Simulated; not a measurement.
# ZrS: debugging inputs

The task, for ZrS: alter the input in ways that users do by mistake, and trace each outcome to its cause.

The COD entry's cell or inner coordinates are ideal or old and differ from later refinements, so a difference from it is no clean test against experiment.

Program: an electronic-structure code. Level of theory: DFT r2SCAN, scalar-relativistic, plane waves, PAW. These are calculated values, not measurements.

2 further runs of the same task are left out: 1 that didn't finish, 1 set aside as unsound or not needed. Runs told in other sessions of the task aren't counted.

## 1. The starting structure

The structure is cubic, space group Fm-3m (No. 225). The conventional cell has a = 5.250 Å, b = 5.250 Å, c = 5.250 Å, α = 90.00°, β = 90.00°, γ = 90.00°. Zr (site symmetry m-3m) has 6 S at 2.62 Å in its first shell of neighbours. S (site symmetry m-3m) has 6 Zr at 2.62 Å in its first shell of neighbours.

Coordinates:

```cif
data_structure
_symmetry_space_group_name_H-M 'P 1'
_symmetry_Int_Tables_number 1
_cell_length_a 3.7123
_cell_length_b 3.7123
_cell_length_c 3.7123
_cell_angle_alpha 60.000
_cell_angle_beta 60.000
_cell_angle_gamma 60.000
_cell_volume 36.18
loop_
_atom_site_label
_atom_site_type_symbol
_atom_site_fract_x
_atom_site_fract_y
_atom_site_fract_z
_atom_site_occupancy
Zr1 Zr 0.00000 0.00000 0.00000 1
S1 S 0.50000 0.50000 0.50000 1
```

Source of the structure: the Crystallography Open Database. It is taken as it stands there.

## 2. The base input

input.yaml reads:

```yaml
crystal:
  lattice:
    - [0.0, 2.625, 2.625]
    - [2.625, 0.0, 2.625]
    - [2.625, 2.625, 0.0]
  atoms:
    - { symbol: Zr, position: [0.0, 0.0, 0.0] }
    - { symbol: S, position: [0.5, 0.5, 0.5] }
basis:
  ecutwfc: 500
kpoints:
  mp_grid: { grid: [14, 14, 14] }
hamiltonian:
  xc: r2scan
scf:
  occupations: { method: gaussian, width: 0.1 }
output:
  forces: true
  stress: true
  eigenvalues: true
  populations: true
```

Its results, from an earlier run: -2551.9842 eV/atom at zero smearing, pressure -1.98 GPa, largest force 0.000 eV/Å, no gap on the mesh, in 7 SCF cycles and 5.2 s.

Besides its fault, a trial may differ from the base in small things (no populations, a cap on cycles, a coarser mesh, a wider smearing) that keep it short.

## 3. Trial 1: the input is changed

input.yaml, as its differences from that of step 2:

```diff
@@ -11,3 +11,3 @@
 kpoints:
-  mp_grid: { grid: [14, 14, 14] }
+  mp_grid: { grid: [1, 1, 1] }
 hamiltonian:
@@ -20,2 +20 @@
   eigenvalues: true
-  populations: true
```

Command:

```
dft run input.yaml --threads 1 --pin off --max-ram 2560MiB --backend cpu --events-out ev --progress --plain --runs-dir out
```

Log, cut to the lines that bear on the results:

```text
Warning: RAYON_NUM_THREADS=1 ignored (pool sized by the plan → 1); use --threads N
[...]
Pseudopotentials: kind: paw
Pseudopotential: Zr, paw, valence charge 12, recommended cutoff 500 eV (meta_gga), Zr.paw
Pseudopotential: S, paw, valence charge 6, recommended cutoff 500 eV (meta_gga), S.paw
Functional definition: r2SCAN
[...]
Crystal: 2 atoms, lattice volume = 36.176 Å³
Basis set: ecut = 500 eV, 941 PW (Γ), exchange–correlation on 120×120×120 points (64 copies of the dense FFT grid, shifted against one another)
Bands: 13, of which v1, the nominal top of the filled ones, is band 9 counted from 1 (8 counted from 0)
Symmetry: 48 space group operations
Space group: Fm-3m (ITA 225), of the structure as read, at distance tolerance 3.3e-5 Å
k-points: 1
[...]
SCF iter   1: F=—  HF=-5091.755400 eV  |F-HF|=—  |Δ(HF+E_count)|=         —  Δρ=8.47e-2  dr2=4.39e0  dr2_τ=3.81e-1  ethr=1.77e-3  ⟨swp⟩=5.0  Hψ=74  notcnv=0
[...]
SCF iter  11: F=-5090.696634 eV  HF=-5090.696634 eV  |F-HF|=3.56e-8  |Δ(HF+E_count)|=   1.60e-7  Δρ=8.08e-6  dr2=4.52e-8  dr2_τ=1.22e-8  ethr=5.56e-10  ⟨swp⟩=3.0  Hψ=49  notcnv=0
[...]
SCF converged after 11 iterations
Free energy (F): -5090.696634 eV
[...]
E sigma→0 (E₀):  -5090.615832 eV
Entropy (-TS):   -0.161603 eV (-80.802 meV/atom)
Fermi energy:    12.923227 eV
[...]
--- Forces (eV/Å), atoms counted from 1 ---
  atom   1  Zr    -0.00000000     0.00000000     0.00000000
  atom   2  S     -0.00000000    -0.00000000     0.00000000
[...]
--- Stress (GPa, compression-positive) ---
       62.597603       0.000000      -0.000000
        0.000000      62.597603      -0.000000
        0.000000       0.000000      62.597603
  P = ⅓ Tr σ = 62.5976 GPa (625.976 kbar)
--- Band table (eV) ---
  k-point 0: bands = ["-38.3341", "-15.5173", "-15.5173", "-15.5173", "-0.0667", "12.7423", "12.7423", "12.7423", "12.9527", "12.9527", "12.9527", "13.9858", "13.9858"]
```

It took 1.1 s on 1 thread of Intel Xeon Platinum 8559C (Emerald Rapids), shared host; peak memory 0.44 GiB.

What went wrong: The run ends without an error, yet its numbers are not those of the crystal and state that were meant. The fault is one k-point for a metal. One point can't sample a Fermi surface. It gives an energy at zero smearing 6.68 eV per atom above the sound run's and a pressure of 62.6 GPa against -2.0. Remedy: a converged mesh.

## 4. Trial 2: the input is changed

input.yaml, as its differences from that of step 2:

```diff
@@ -9,3 +9,3 @@
 basis:
-  ecutwfc: 500
+  ecutwfc: 40
 kpoints:
@@ -16,2 +16,3 @@
   occupations: { method: gaussian, width: 0.1 }
+  max_iter: 70
 output:
@@ -20,2 +21 @@
   eigenvalues: true
-  populations: true
```

Command:

```
dft run input.yaml --threads 1 --pin off --max-ram 2560MiB --backend cpu --events-out ev --progress --plain --runs-dir out
```

Log, cut to the lines that bear on the results:

```text
Warning: basis.ecutwfc = 40 eV is below the records' recommended 500 eV, and the density's cutoff is lower with it unless basis.ecutrho_ratio is high enough to keep the records' density cutoff: compare with a run at a higher cutoff
Warning: RAYON_NUM_THREADS=1 ignored (pool sized by the plan → 1); use --threads N
[...]
Pseudopotentials: kind: paw
Pseudopotential: Zr, paw, valence charge 12, recommended cutoff 500 eV (meta_gga), Zr.paw
Pseudopotential: S, paw, valence charge 6, recommended cutoff 500 eV (meta_gga), S.paw
Functional definition: r2SCAN
[...]
Crystal: 2 atoms, lattice volume = 36.176 Å³
Basis set: ecut = 40 eV, 15 PW (Γ), exchange–correlation on 32×32×32 points (64 copies of the dense FFT grid, shifted against one another)
Bands: 13, of which v1, the nominal top of the filled ones, is band 9 counted from 1 (8 counted from 0)
Symmetry: 48 space group operations
Space group: Fm-3m (ITA 225), of the structure as read, at distance tolerance 3.3e-5 Å
k-points: 104 of 2744
[...]
SCF iter   1: F=—  HF=-4950.667067 eV  |F-HF|=—  |Δ(HF+E_count)|=         —  Δρ=5.02e-1  dr2=1.07e2  dr2_τ=1.30e1  ethr=1.77e-3  ⟨swp⟩=1.0  Hψ=2130  notcnv=0
[...]
SCF iter   8: F=-4872.813010 eV  HF=-4872.813010 eV  |F-HF|=2.22e-9  |Δ(HF+E_count)|=   1.67e-8  Δρ=4.06e-6  dr2=7.27e-9  dr2_τ=4.99e-11  ethr=5.56e-10  ⟨swp⟩=3.0  Hψ=3321  notcnv=0
[...]
SCF converged after 8 iterations
Free energy (F): -4872.813010 eV
[...]
E sigma→0 (E₀):  -4872.809323 eV
Entropy (-TS):   -0.007374 eV (-3.687 meV/atom)
Fermi energy:    20.955354 eV
[...]
--- Forces (eV/Å), atoms counted from 1 ---
  atom   1  Zr    -0.00000000    -0.00000000    -0.00000000
  atom   2  S      0.00000000     0.00000000    -0.00000000
[...]
--- Stress (GPa, compression-positive) ---
     -915.321311       0.000000      -0.000000
       -0.000000    -915.321311       0.000000
        0.000000      -0.000000    -915.321311
  P = ⅓ Tr σ = -915.3213 GPa (-9153.213 kbar)
--- Band table (eV; the first three rows and the last of 104) ---
  k-point 0: bands = ["-50.0085", "-2.8454", "-2.8454", "-2.8454", "0.9663", "19.5571", "19.5571", "19.5571", "20.4353", "20.4353", "20.4353", "21.3220", "21.3220"]
[...]
```

It took 0.59 s on 1 thread of Intel Xeon Platinum 8559C (Emerald Rapids), shared host; peak memory 0.32 GiB.

Cause: The run ends without an error, yet its numbers are not those of the crystal and state that were meant. The fault is a cutoff meant in rydberg typed as eV. A bare number is read in eV; 1 Ry is 13.606 eV. It gives an energy at zero smearing 116 eV per atom above the sound run's and a pressure of -915.3 GPa against -2.0. The cure is a cutoff in eV, here the recommended one.

## 5. Trial 3: the input is changed

input.yaml reads:

```yaml
crystal:
  lattice:
    - [0.0, 2.625, 2.625]
    - [2.625, 0.0, 2.625]
    - [2.625, 2.625, 0.0]
  atoms:
    - { symbol: Zr, position: [0.5, 0.5, 0.5] }
    - { symbol: S, position: [0.0, 0.0, 0.0] }
basis:
  ecutwfc: 500
kpoints:
  mp_grid: { grid: [14, 14, 14] }
hamiltonian:
  xc: r2scan
scf:
  occupations: { method: gaussian, width: 0.1 }
  max_iter: 81
output:
  forces: true
  stress: true
  eigenvalues: true
```

Command:

```
dft run input.yaml --threads 1 --pin off --max-ram 2560MiB --backend cpu --events-out ev --progress --plain --runs-dir out
```

Log, cut to the lines that bear on the results:

```text
Warning: RAYON_NUM_THREADS=1 ignored (pool sized by the plan → 1); use --threads N
[...]
Pseudopotentials: kind: paw
Pseudopotential: Zr, paw, valence charge 12, recommended cutoff 500 eV (meta_gga), Zr.paw
Pseudopotential: S, paw, valence charge 6, recommended cutoff 500 eV (meta_gga), S.paw
Functional definition: r2SCAN
[...]
Crystal: 2 atoms, lattice volume = 36.176 Å³
Basis set: ecut = 500 eV, 941 PW (Γ), exchange–correlation on 120×120×120 points (64 copies of the dense FFT grid, shifted against one another)
Bands: 13, of which v1, the nominal top of the filled ones, is band 9 counted from 1 (8 counted from 0)
Symmetry: 48 space group operations
Space group: Fm-3m (ITA 225), of the structure as read, at distance tolerance 3.3e-5 Å
k-points: 104 of 2744
[...]
SCF iter   1: F=—  HF=-5103.906743 eV  |F-HF|=—  |Δ(HF+E_count)|=         —  Δρ=7.27e-3  dr2=1.85e-2  dr2_τ=1.63e-2  ethr=1.77e-3  ⟨swp⟩=5.1  Hψ=17903  notcnv=0  defer=2
[...]
SCF iter   7: F=-5103.972223 eV  HF=-5103.972223 eV  |F-HF|=3.09e-9  |Δ(HF+E_count)|=   2.22e-7  Δρ=5.96e-6  dr2=1.56e-8  dr2_τ=5.91e-10  ethr=5.56e-10  ⟨swp⟩=8.1  Hψ=8681  notcnv=0
[...]
SCF converged after 7 iterations
Free energy (F): -5103.972223 eV
[...]
E sigma→0 (E₀):  -5103.968389 eV
Entropy (-TS):   -0.007667 eV (-3.834 meV/atom)
Fermi energy:    14.827267 eV
[...]
--- Forces (eV/Å), atoms counted from 1 ---
  atom   1  Zr     0.00000000    -0.00000000    -0.00000000
  atom   2  S     -0.00000000     0.00000000    -0.00000000
[...]
--- Stress (GPa, compression-positive) ---
       -1.981009       0.000000       0.000000
        0.000000      -1.981009       0.000000
       -0.000000      -0.000000      -1.981009
  P = ⅓ Tr σ = -1.9810 GPa (-19.810 kbar)
--- Band table (eV; the first three rows and the last of 104) ---
  k-point 0: bands = ["-37.0657", "-14.3417", "-14.3417", "-14.3417", "-1.9757", "10.8414", "10.8414", "10.8414", "13.3914", "13.3914", "13.3914", "14.1268", "14.1268", "17.1523", "22.5161", "27.1272", "27.1272"]
[...]
```

Run time: 4.6 s. Hardware: 1 thread of Intel Xeon Platinum 8559C (Emerald Rapids), shared host; peak memory 0.53 GiB.

The change (two atoms' positions swapped) does no harm here: energy and pressure stay within 1 meV/atom and 0.3 GPa of the sound run.

## 6. Trial 4: the input is changed

input.yaml, as its differences from that of step 2:

```diff
@@ -13,3 +13,3 @@
 hamiltonian:
-  xc: r2scan
+  xc: optb88
 scf:
@@ -20,2 +20 @@
   eigenvalues: true
-  populations: true
```

Command:

```
dft run input.yaml --threads 1 --pin off --max-ram 2560MiB --backend cpu --events-out ev --progress --plain --runs-dir out
```

Log:

```text
Error: YAML parse error: error: line 14 column 7: hamiltonian.xc: unknown variant `optb88`, expected one of `lda`, `lda-pw`, `pw92`, `pbe`, `pbesol`, `rpbe`, `revpbe`, `blyp`, `pbe0`, `revpbe0`, `b3lyp`, `b3lyp5`, `hse06`, `wpbeh`, `hiss`, `lc_wpbe`, `cam_b3lyp`, `hf`, `r2scan`, `r2scanh`, `r2scan0`, `r2scan50`
  --> <input>:14:7
   |
12 |   mp_grid: { grid: [14, 14, 14] }
13 | hamiltonian:
14 |   xc: optb88
   |       ^ hamiltonian.xc: unknown variant `optb88`, expected one of `lda`, `lda-pw`, `pw92`, `pbe`, `pbesol`, `rpbe`, `revpbe`, `blyp`, `pbe0`, `revpbe0`, `b3lyp`, `b3lyp5`, `hse06`, `wpbeh`, `hiss`, `lc_wpbe`, `cam_b3lyp`, `hf`, `r2scan`, `r2scanh`, `r2scan0`, `r2scan50`
15 | scf:
16 |   occupations: { method: gaussian, width: 0.1 }
   |
```

It took 0.03 s on 1 thread of Intel Xeon Platinum 8559C (Emerald Rapids), shared host; peak memory 0.028 GiB.

**Diagnosis.** The input was turned down. The fault is a functional's name that the program doesn't know. The name isn't in the program's list. The cure is a listed name.

## 7. Trial 5

input.yaml, as its differences from that of step 2:

```diff
@@ -16,2 +16,3 @@
   occupations: { method: gaussian, width: 0.1 }
+  n_extra_bands: 0
 output:
@@ -20,2 +21 @@
   eigenvalues: true
-  populations: true
```

Command:

```
dft run input.yaml --threads 1 --pin off --max-ram 2560MiB --backend cpu --events-out ev --progress --plain --runs-dir out
```

Log:

```text
Error: inconsistent input (scf.n_extra_bands, scf.occupations.method): n_bands = 9 leaves no empty band above the 9 bands per channel that the deck's 18 electrons occupy, and the occupations search for the Fermi level (a smearing at a finite width, or tetrahedra): a level found among occupied bands alone can fill a metal as an insulator; raise scf.n_extra_bands until at least 10 bands are solved (omitted, it auto-derives to 13) (see scf.n_extra_bands in the input reference)
```

Wall time 0.14 s (1 thread of Intel Xeon Platinum 8559C (Emerald Rapids), shared host); peak memory 0.1 GiB.

What went wrong: The program refused the input before any cycle. The fault is no empty bands beside a smearing. A smearing spreads electrons over states above the Fermi level, and these must be among the bands solved. Remedy: more bands, as the default count gives.

## 8. Outcome

| quantity | value |
| --- | --- |
| trial 1 | one k-point for a metal: converged, wrong result |
| trial 2 | a cutoff meant in rydberg typed as eV: converged, wrong result |
| trial 3 | two atoms' positions swapped: converged, no harm here |
| trial 4 | a functional's name that the program doesn't know: refused |
| trial 5 | no empty bands beside a smearing: refused |

Of the 5 altered inputs in this session: 2 refused, 2 finished with a wrong result and 1 finished with little harm. Those that finish are the dangerous kind: their numbers look like results, and only the log's warnings or a comparison with a sound run give them away. In some runs cutoff or mesh lie under the advised values, so their numbers carry a basis error.
